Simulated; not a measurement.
# Mn3Si (Fm-3m): notebook, part 3 of 3

Earlier steps stand in the parts before.

## (5) Single point, PBE, collinear spin, ferromagnetic start

input.yaml reads:

```yaml
crystal:
  lattice:
    - [0.0, 2.861, 2.861]
    - [2.861, 0.0, 2.861]
    - [2.861, 2.861, 0.0]
  atoms:
    - { symbol: Mn, position: [0.75, 0.75, 0.75], spin: 3.0 }
    - { symbol: Mn, position: [0.25, 0.25, 0.25], spin: 3.0 }
    - { symbol: Mn, position: [0.5, 0.5, 0.5], spin: 3.0 }
    - { symbol: Si, position: [0.0, 0.0, 0.0] }
hamiltonian:
  xc: pbe
  pseudopotentials: { kind: paw }
magnetization:
  spin_polarized: true
  initial_magnetization: 9.0
  spin_locking: { lock_magnetization: hard }
kpoints:
  mp_grid: { grid: [7, 7, 7] }
scf:
  occupations: { method: fermi_dirac, width: 0.05 }
  lower_state_search: "off"
output:
  forces: true
  stress: true
  eigenvalues: true
  write_density: true
  write_potential: true
  elf: true
  volumetric_format: npy
```

Potentials or basis: built-in PAW.

On the command line:

```sh
dft run input.yaml --threads 2 --pin off --max-ram 5632MiB --backend cpu --events-out ev --progress --plain --runs-dir out
```

Standard output:

```text
Warning: output.stress: scf.convergence.dr2_threshold = 1e-7 eV (the SCF's general default) is looser than the 4e-10 eV advised for a printed stress (1e-10 eV for each atom of the cell: 4). What an SCF threshold leaves in a stress goes as its square root, and in the free energy as the threshold itself, and one threshold admits the most on a small cell: of the crystals measured, under no hybrid functional and no lock of the moments, on runs that ended without the residual-converged pass, on stresses that held no estimate of that error, the worst erred by over 100 MPa in a component at 1e-7 eV an atom and by under 5 at 1e-10. Set scf.convergence.dr2_threshold to 4e-10 eV or tighter. The threshold is an SCF's pass mark: one that does not reach it within its budget of iterations ends unconverged, or closes short of it on a stop that the run arms, and scf.convergence.dr2_threshold's page says what that costs each kind of run
Warning: RAYON_NUM_THREADS=2 ignored (pool sized by the plan → 2); use --threads N
Engine: dft, aarch64-unknown-linux-gnu
Pseudopotentials: kind: paw
Pseudopotential: Mn, paw, valence charge 15, recommended cutoff 420 eV (normal), Mn.paw
Pseudopotential: Si, paw, valence charge 4, recommended cutoff 420 eV (normal), Si.paw
Functional definition: PBE
  parameter kappa = 0.804
  parameter beta = 0.06672455060314922
  exchange = pbe_x(kappa = kappa, mu = beta*pi^2/3)
  correlation = pbe_c(beta = beta)
Crystal: 4 atoms, lattice volume = 46.836 Å³
Basis set: ecut = 420 eV, 941 PW (Γ), exchange–correlation on 60×60×60 points (8 copies of the dense FFT grid, shifted against one another)
Bands: 35, of which v1, the nominal top of the filled ones, is band 25 counted from 1 (24 counted from 0)
Symmetry: 48 space group operations
Space group: Fm-3m (ITA 225), of the structure as read, at distance tolerance 3.6e-5 Å
Magnetic group: BNS 225.116 (UNI 1618), of the structure as read, at distance tolerance 3.6e-5 Å
k-points: 20 of 343
Non-local potential: Mn, projectors of the file, l = 0: 3, l = 1: 2, l = 2: 3, l = 3: 1
Non-local potential: Si, projectors of the file, l = 0: 2, l = 1: 2, l = 2: 2
PAW form: soft (Blöchl's): semilocal exchange-correlation on the pseudo side does not see the compensation charge
PAW one-centre angular grid: Mn, 590 points (default); XC on 64 Gauss nodes
PAW one-centre angular grid: Si, 110 points (default); XC on 64 Gauss nodes
Initial density: superposition of atomic densities (chi_scale 0.1, normalization cell)
Starting moments: Σ|m| = 9 μB on 3 of 4 sites
Initial wavefunctions: pseudopotential atomic-orbital guess
Functional: x = pbe(κ = 0.804, μ = 0.2195149727645171), c = pbe(β = 0.06672455060314922)
iter 1 solved again at ethr=2.80e-3 eV; its pass at ethr=3.10e-3 eV (dr2=1.37e0 eV) is discarded
SCF iter   1: F=—  HF=-12331.361060 eV  |F-HF|=—  |Δ(HF+E_count)|=         —  Δρ=3.00e-2 (↑2.81e-2 ↓3.00e-2)  dr2=1.37e0  dr2_m=1.22e-1  M=9.000 μB ∫|m|=9.047 μB  β_m=0.30  ethr=2.80e-3  ⟨swp⟩=1.0  Hψ=6701  notcnv=0
preconditioner: auto → Kerker (q_TF=auto, 2.749 Å⁻¹)  [metal: Δε(μ)=0.014 eV  Ē_g=6.737 eV  σ=0.050 eV  W_gap=0.07  n_scr=14 (ndim 8)  ℏωp=27.1 eV  f_vac=0.000  D(μ)=4.83/eV (n_scr^D=58)]
spin=Collinear: Kerker preconditioning applied to the charge; magnetization (m = ρ↑ − ρ↓) channel mixes plain (no charge-response kernel on spin).
SCF iter   2: F=—  HF=-12331.529424 eV  |F-HF|=—  |Δ(HF+E_count)|=   1.68e-1  Δρ=2.32e-2 (↑2.32e-2 ↓2.24e-2)  dr2=6.76e-1  dr2_m=6.60e-2  M=9.000 μB ∫|m|=9.073 μB  β_m=0.36  ethr=2.79e-3  ⟨swp⟩=2.2  Hψ=1854  notcnv=0
SCF iter   3: F=—  HF=-12331.636984 eV  |F-HF|=—  |Δ(HF+E_count)|=   1.08e-1  Δρ=1.99e-2 (↑1.88e-2 ↓1.99e-2)  dr2=6.58e-1  dr2_m=3.84e-2  M=9.000 μB ∫|m|=9.090 μB  β_m=0.21  ethr=1.38e-3  ⟨swp⟩=2.2  Hψ=2090  notcnv=0  defer=60
SCF iter   4: F=—  HF=-12331.679843 eV  |F-HF|=—  |Δ(HF+E_count)|=   4.29e-2  Δρ=7.43e-3 (↑7.23e-3 ↓7.43e-3)  dr2=6.09e-2  dr2_m=1.27e-2  M=9.000 μB ∫|m|=9.124 μB  β_m=0.61  ethr=1.34e-3  ⟨swp⟩=2.0  Hψ=1721  notcnv=0  defer=80
SCF iter   5: F=—  HF=-12331.700344 eV  |F-HF|=—  |Δ(HF+E_count)|=   2.05e-2  Δρ=1.17e-3 (↑1.17e-3 ↓9.01e-4)  dr2=2.21e-3  dr2_m=3.83e-5  M=9.000 μB ∫|m|=9.176 μB  β_m=0.62  ethr=1.24e-4  ⟨swp⟩=3.0  Hψ=2534  notcnv=0  defer=81
SCF iter   6: F=—  HF=-12331.700186 eV  |F-HF|=—  |Δ(HF+E_count)|=   1.57e-4  Δρ=3.32e-4 (↑3.32e-4 ↓2.08e-4)  dr2=9.00e-5  dr2_m=1.16e-5  M=9.000 μB ∫|m|=9.177 μB  β_m=0.75  ethr=4.50e-6  ⟨swp⟩=1.1  Hψ=1590  notcnv=0  defer=81
SCF iter   7: F=—  HF=-12331.700171 eV  |F-HF|=—  |Δ(HF+E_count)|=   1.55e-5  Δρ=2.47e-4 (↑2.47e-4 ↓2.39e-4)  dr2=7.16e-5  dr2_m=4.96e-6  M=9.000 μB ∫|m|=9.177 μB  β_m=0.70  ethr=1.84e-7  ⟨swp⟩=2.5  Hψ=2149  notcnv=0  defer=81
SCF iter   8: F=—  HF=-12331.700160 eV  |F-HF|=—  |Δ(HF+E_count)|=   1.06e-5  Δρ=1.56e-4 (↑6.13e-5 ↓1.56e-4)  dr2=2.05e-5  dr2_m=1.40e-6  M=9.000 μB ∫|m|=9.178 μB  β_m=0.85  ethr=1.46e-7  ⟨swp⟩=2.0  Hψ=1739  notcnv=0  defer=81
SCF iter   9: F=—  HF=-12331.700160 eV  |F-HF|=—  |Δ(HF+E_count)|=   1.36e-7  Δρ=6.53e-5 (↑6.53e-5 ↓1.90e-5)  dr2=3.22e-6  dr2_m=2.40e-7  M=9.000 μB ∫|m|=9.178 μB  β_m=0.92  ethr=4.17e-8  ⟨swp⟩=1.6  Hψ=1469  notcnv=0  defer=81
SCF iter  10: F=-12331.700160 eV  HF=-12331.700160 eV  |F-HF|=7.64e-8  |Δ(HF+E_count)|=   9.93e-8  Δρ=1.78e-5 (↑1.78e-5 ↓4.31e-6)  dr2=9.13e-8  dr2_m=4.69e-8  M=9.000 μB ∫|m|=9.178 μB  ethr=2.04e-10  ⟨swp⟩=9.5  Hψ=8717  notcnv=0
SCF 1 converged in 10 iterations: F = -12331.700160 eV  dr2 = 9.13e-8
SCF converged after 10 iterations
Stability checked in part: among states of this total moment the steps that led to this state did not find it unstable. No probe was made; neither looks for a lower state of another moment (fixed_total_moment; see scf.lower_state_search)
Magnetization: 9.0000 μB (29.0000 up, 20.0000 down)
Absolute magnetization: 9.1779 μB (∫|ρ↑−ρ↓|, with the PAW one-centre terms)
Spin contamination: 0.0962 ħ² per cell (⟨S²⟩ above its minimum at these occupations)
Per-site moments (μB) at R_I (Å): [(2.8644443692161037, 1.0220507055937524), (2.864444369216105, 1.0220507055937527), (2.849269348121302, 1.0220507055937524), (-0.059420794670676305, 1.0220507055937524)]
Free energy (F): -12331.700160 eV
Harris-Foulkes:  -12331.700160 eV  (|F-HF|=7.64e-8)
Internal energy: -12331.660463 eV  (E = F + TS)
E sigma→0 (E₀):  -12331.680311 eV
Entropy (-TS):   -0.039698 eV (-9.924 meV/atom)
Fermi energy:    17.517499 (↑ 18.044638, ↓ 16.990360) eV
--- Per-component energies (eV) ---
  E_band       = -541.699972
  E_kinetic    = 968.407844
  E_local      = -5771.076980  (includes V_loc(G=0)·N_el)
  E_nonlocal   = 760.511329
  E_hartree    = 2449.693139
  E_xc         = -400.842385
  E_vxc        = -489.631749  (∫ρ·V_xc dr)
  E_paw        = -4420.085957  (= ΣΔE_a)
  E_vpaw       = -909.309709  (= ΣTr[D̂ρ^β])
  E_aug_tail   = -0.000022  (compensation charges beyond the density's cutoff)
  E_ewald      = -5918.267432
  E_smearing   = -0.039698  (= −TS)
  E_closure    = 0.000000  (closes the sum)
  Σ components = -12331.700160   (vs F -12331.700160, Δ=0.00e0)
--- Forces (eV/Å), atoms counted from 1 ---
  atom   1  Mn     0.00000000    -0.00000000     0.00000000
  atom   2  Mn    -0.00000000     0.00000000     0.00000000
  atom   3  Mn     0.00000000    -0.00000000     0.00000000
  atom   4  Si    -0.00000000     0.00000000     0.00000000
  max |Σ_I F_I| component: 4.63e-18 eV/Å
--- Stress (GPa, compression-positive) ---
       19.899509       0.000000      -0.000000
        0.000000      19.899509      -0.000000
       -0.000000       0.000000      19.899509
  P = ⅓ Tr σ = 19.8995 GPa (198.995 kbar)
--- Band table (eV; the first three rows and the last of 40) ---
  k-point 0 ↑: bands = ["-62.8325", "-62.7957", "-62.3428", "-31.6285", "-31.6285", "-31.6285", "-31.5974", "-31.5974", "-31.5974", "-31.1030", "-31.1030", "-31.1030", "6.0425", "12.8381", "12.8381", "12.8381", "13.0559", "13.0559", "14.8623", "14.8623", "14.8623", "16.6409", "16.6409", "16.6409", "17.1214", "17.1214", "17.2011", "17.2011", "20.6488", "21.3317", "21.3317", "21.3317", "23.0897", "23.0897", "23.0897"]
  k-point 1 ↑: bands = ["-62.8297", "-62.7969", "-62.3444", "-31.6460", "-31.6340", "-31.6340", "-31.5949", "-31.5949", "-31.5771", "-31.1071", "-31.1001", "-31.1001", "6.3143", "12.5773", "12.6892", "12.6892", "13.4141", "13.4141", "14.7793", "14.8098", "14.8098", "16.2441", "16.3890", "16.3890", "17.0827", "17.0827", "17.2825", "17.2825", "20.1964", "21.2761", "21.2761", "21.3894", "22.9301", "23.0535", "23.0535"]
  k-point 2 ↑: bands = ["-62.8226", "-62.8006", "-62.3479", "-31.6521", "-31.6441", "-31.6441", "-31.5916", "-31.5916", "-31.5679", "-31.1129", "-31.0937", "-31.0937", "7.0691", "11.8246", "12.6645", "12.6645", "13.9499", "13.9499", "14.3676", "14.7156", "14.7156", "15.8862", "15.9126", "15.9126", "17.0261", "17.0261", "17.2974", "17.2974", "18.8711", "21.0441", "21.2011", "21.2011", "22.5710", "22.5710", "24.4039"]
  k-point 19 ↓: bands = ["-59.6401", "-59.6392", "-59.2042", "-28.6350", "-28.5729", "-28.5406", "-28.5204", "-28.4356", "-28.4269", "-28.0242", "-28.0072", "-27.9812", "8.9410", "12.3494", "12.5105", "13.9178", "15.2792", "16.4857", "16.4938", "17.1092", "17.5237", "17.5502", "17.7302", "18.4586", "19.5349", "19.6645", "19.8328", "19.9093", "20.3315", "20.3817", "20.6898", "24.0700", "25.9145", "26.2283", "26.5901"]
```

It took 3.2 s on 2 threads of Arm Neoverse V1, shared host; peak memory 0.34 GiB.

Results:

| Item | Value |
| --- | --- |
| Free energy | -12331.7002 eV |
| Pressure | 19.9 GPa |
| Net moment | 9.00 μB per cell |
| Absolute moment | 9.18 μB per cell |
| Site moments | Mn +2.86, +2.85; Si -0.06 μB |

Caveat: the total moment is fixed, so each spin has its own Fermi level; the thresholds are loose for stress.

## (6) Single point, PBE, collinear spin, ferromagnetic start

input.yaml reads:

```yaml
crystal:
  lattice:
    - [0.0, 2.861, 2.861]
    - [2.861, 0.0, 2.861]
    - [2.861, 2.861, 0.0]
  atoms:
    - { symbol: Mn, position: [0.75, 0.75, 0.75], spin: 4.0 }
    - { symbol: Mn, position: [0.25, 0.25, 0.25], spin: 4.0 }
    - { symbol: Mn, position: [0.5, 0.5, 0.5], spin: 4.0 }
    - { symbol: Si, position: [0.0, 0.0, 0.0] }
hamiltonian:
  xc: pbe
  pseudopotentials: { kind: paw }
magnetization:
  spin_polarized: true
  initial_magnetization: 12.0
  spin_locking: { lock_magnetization: hard }
kpoints:
  mp_grid: { grid: [7, 7, 7] }
scf:
  occupations: { method: fermi_dirac, width: 0.05 }
  lower_state_search: "off"
output:
  forces: true
  stress: true
  eigenvalues: true
```

Potentials or basis: built-in PAW.

On the command line:

```sh
dft run input.yaml --threads 2 --pin off --max-ram 5632MiB --backend cpu --events-out ev --progress --plain --runs-dir out
```

Run time: 3.2 s. Hardware: 2 threads of Arm Neoverse V1, shared host; peak memory 0.34 GiB.

Results (log left out):

```
Free energy     : -12328.9707 eV
Pressure        : 50.2 GPa
Net moment      : 12.00 μB per cell
Absolute moment : 12.00 μB per cell
Site moments    : Mn +3.53, +3.78; Si +0.10 μB
```

Caveat: the pressure on the cell as given is tens of GPa; the total moment is fixed, so each spin has its own Fermi level; the thresholds are loose for stress.

## (7) Summary

```tsv
spin	fixed moment (μB)	pressure (GPa)	moment (μB)
collinear, program default start	0.0	-17.5	0.00
collinear, ferromagnetic start	3.0	-12.0	3.00
collinear, ferromagnetic start	6.0	0.3	6.00
collinear, ferromagnetic start	9.0	19.9	9.00
collinear, ferromagnetic start	12.0	50.2	12.00
```

Alike in all rows: task single point; level PBE; potentials or basis built-in PAW; cell as given; k mesh 7 × 7 × 7; cutoff (eV) 420; smearing fermi-dirac 0.05 eV.

Caveats: the total moment is fixed, so each spin has its own Fermi level; the thresholds are loose for stress; the pressure on the cell as given is tens of GPa (some runs).

Total energies depend on the potentials used, so only differences within one code and one set of settings carry meaning.
